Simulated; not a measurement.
Input of a run:

Contents of input.yaml:

```yaml
crystal:
  lattice:
    - [3.6801875022, 0.0, 0.0]
    - [-1.8400937511, 3.1871358676, 0.0]
    - [0.0, 0.0, 6.02366704]
  atoms:
    - { symbol: As, position: [0.3333333333, 0.6666666667, 0.25] }
    - { symbol: As, position: [0.6666666667, 0.3333333333, 0.75] }
    - { symbol: Ti, position: [0.0, 0.0, 0.0] }
    - { symbol: Ti, position: [0.0, 0.0, 0.5] }
hamiltonian:
  xc: pbe
  pseudopotentials: { kind: paw }
kpoints:
  mp_grid: { grid: [8, 8, 5] }
scf:
  occupations: { method: gaussian, width: 0.019 }
output:
  forces: true
  stress: true
  eigenvalues: true
  write_density: true
  write_potential: true
  elf: true
  volumetric_format: npy
```

Potentials or basis: built-in PAW.

Command:

```bash
$ dft run input.yaml --threads 2 --pin off --max-ram 5632MiB --backend cpu --events-out ev --progress --plain --runs-dir out
```

**Question.** Predict the band gap on the k mesh.

**Answer.** None (metal or under the smearing width).

**Question.** What does it give for the pressure?

**Answer.** 1.1 GPa.

Stress tensor (GPa, compression positive):
```
0.51 0.00 0.00
0.00 0.51 0.00
0.00 0.00 2.15
```
